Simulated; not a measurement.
**MnPt3: a fit and a missing row**

MnPt3, Pm-3m, a = 3.927 Å. The structure is a COD entry; whether it is the stable form wasn't checked. The program: PBE, PAW, 420 eV, Γ-centred 12×12×12 mesh on 4 atoms, Gaussian smearing 0.10 eV; collinear spin, largest moment 3.8 μB. Symmetry fixes shape and atoms, so the cell is only scaled; pressure is positive in compression.

| V (Å³/atom) | P (GPa) |
| --- | --- |
| 13.319 | 38.97 |
| 13.773 | 26.40 |
| 14.227 | 15.92 |
| 14.681 | 7.21 |
| 15.136 | -0.01 |
| 15.590 | -5.94 |
| 16.044 | -10.76 |
| 16.649 | ? |

Question: Take V0 = 15.136 Å³/atom, count pressures from its P0 = -0.01 GPa, fit the third-order Birch–Murnaghan form to the other rows, and predict the missing pressure.

Answer: With the Eulerian strain f = ½[(V0/V)^(2/3) − 1] and y = (P − P0)/[3f(1 + 2f)^(5/2)], the form is the line y = B0 + 1.5 B0 (B0′ − 4) f. Rows (f, y): 0.04450, 235.9; 0.03247, 231.7; 0.02108, 227.2; 0.01028, 222.5; -0.00975, 213.0; -0.01905, 207.3. Means f = 0.01326, y = 222.93; Σ(Δf)² = 0.002988, ΣΔfΔy = 1.342; the slope is their ratio. y = 217.0 + 449.0 f GPa, so B0 = 217.0 GPa and B0′ = 4 + 2 × (449.0)/(3 × 217.0) = 5.38. At V = 16.649, f = -0.03077, y = 203.18 and P = -16.01 GPa. The run gave -15.82 GPa, so the fit is 0.19 GPa too low, 0.35 % of the span of the series, against an rms of 0.08 GPa on the fitted rows. The row lies outside the fitted range. The points of y bend away from a line: a fourth-order term fitted to them gives P = -15.80 GPa at this row's volume (the line -16.01, the run -15.82).

Only parallel moments were tried here. Spin–orbit coupling is left out, which can shift energies with elements as heavy as these.

Wall times with 4 atoms in the input, where recorded: PBE single point (7 runs), 9.8 to 17 s each on one thread of AMD EPYC 9R45 (Zen 5); PBE cell relaxation, 3 min on one thread of Arm Neoverse V1. Launch command: `dft run input.yaml --threads 1 --pin off --max-ram 2560MiB --backend cpu --events-out ev --progress --plain --runs-dir out`. Each time covers all that its run computed. The hosts were shared, so the times are rough. The program was a development build.
